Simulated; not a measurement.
# CsCdCl3: the effect of functional

CsCdCl3:

```
CELL_PARAMETERS angstrom
5.20000 0.00000 0.00000
0.00000 5.20000 0.00000
0.00000 0.00000 5.20000
ATOMIC_POSITIONS crystal
Cs 0.00000 0.00000 0.00000
Cd 0.50000 0.50000 0.50000
Cl 0.50000 0.50000 0.00000
Cl 0.50000 0.00000 0.50000
Cl 0.00000 0.50000 0.50000
```

Alike in all runs:

- Program: an electronic-structure code
- Task: projected density of states
- Potentials or basis: built-in PAW
- k mesh: 5 × 5 × 5
- Occupations: fermi-dirac, width 0.05 eV
- Spin: no spin polarisation

```tsv
functional	cutoff	gap on the mesh (eV)	pressure (GPa)
LDA	420 eV (not typed: the program's choice for these potentials)	1.68	-1.9
PBEsol	420 eV (not typed: the program's choice for these potentials)	1.86	0.1
r2SCAN	500 eV (not typed: the program's choice for these potentials)	?	?
```

Question: What does the run with functional r2SCAN give?

Answer: gap on the mesh 2.71 eV; pressure 1.3 GPa.

Caveats: odd divisions of the mesh miss points on the zone boundary, where band edges often lie, so the gap on the mesh can be too wide; spin-orbit coupling is left out, which moves the levels of the heavy elements; the PAW data sets come from PBE, with cores solved anew for the run's functional, which leaves a small shift of forces and pressure; the density of states is complete only up to the lowest level of the last band computed.

A k mesh can miss the band edges.

Timing: 3 timed runs behind this (inputs of 5 atoms) needed 3.9 to 7.8 s of wall time each, on 2 threads of Intel Xeon Platinum 8259CL (Skylake/Cascade Lake). Launch command: `dft run input.yaml --threads 2 --pin off --max-ram 5632MiB --backend cpu --events-out ev --progress --plain --runs-dir out`. The hosts were shared, so the times are rough. The program was a development build.
